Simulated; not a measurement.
Cs2O

```yaml
crystal:
  lattice:
    - [2.12800, 1.22860, 6.33000]
    - [-2.12800, 1.22860, 6.33000]
    - [0.00000, -2.45720, 6.33000]
  atoms:
    - { symbol: Cs, position: [0.25600, 0.25600, 0.25600] }
    - { symbol: Cs, position: [0.74400, 0.74400, 0.74400] }
    - { symbol: O, position: [0.00000, 0.00000, 0.00000] }
```

Atom numbers follow the list: Cs1, Cs2, O3.

The cell is COD entry 9009127, as deposited and not checked against the literature; nothing was relaxed.

No spin–orbit coupling, which matters for the heavy atoms here.

Levels of theory: DFT, PBE, all-electron LAPW, scalar-relativistic; DFT, PBE, PAW with the program's default frozen-core files, scalar-relativistic; DFT, PBE, all-electron PAW with datasets made for the crystal, scalar-relativistic.

For LAPW: a Γ-centred 8×8×8 k mesh, Fermi–Dirac smearing of 0.03 eV, basis error target 1 meV/atom, no spin polarisation. PAW takes a cutoff of 420 eV at this cell. The crystal-made all-electron datasets (AE datasets) take a cutoff of 220 eV at this cell. The runs share mesh, smearing and spin set-up. Values come from LAPW unless marked.

Spin–orbit coupling is left out, which moves gradients at and beside heavy atoms by some per cent and at worst by a factor of two.

```yaml
Smallest_direct_gap_on_the_path: 1.77 eV
Pressure_at_this_cell: 0.96 GPa
Löwdin_charges_with_0.39_e_of_the_cell_spilling_out_of_the_atomic_basis_so_their_sizes_and_signs_hang_on_that_basis: Cs1 0.84, O3 -1.28 e
Stress_xx_yy_zz_compression_positive: 0.75, 0.75, 1.39 GPa
Bader_charges_from_the_PAW_run: Cs1 +0.69, O3 -1.37 e
Band_gap: 1.14 eV, indirect from L (0.5, 0, 0) to Γ
Volume_per_atom: 33.10 Å³
```

Predict this quantity. Largest force.

0.023 eV/Å on Cs1.

Field gradients Vzz (crystal-made datasets): what does the calculation give?

Cs1 7.15 (η = 0.00), O3 0.28 (η = 0.00) in 10²¹ V/m².

Time and hardware: 3 timed runs behind this (inputs of 3 atoms) took 41 to 71 s of wall time each, on one thread (processor not recorded). Launch command: `dft run input.yaml --threads 1 --pin off --max-ram 3072MiB --backend cpu --events-out ev --progress --plain --runs-dir out`. The program was a development build.
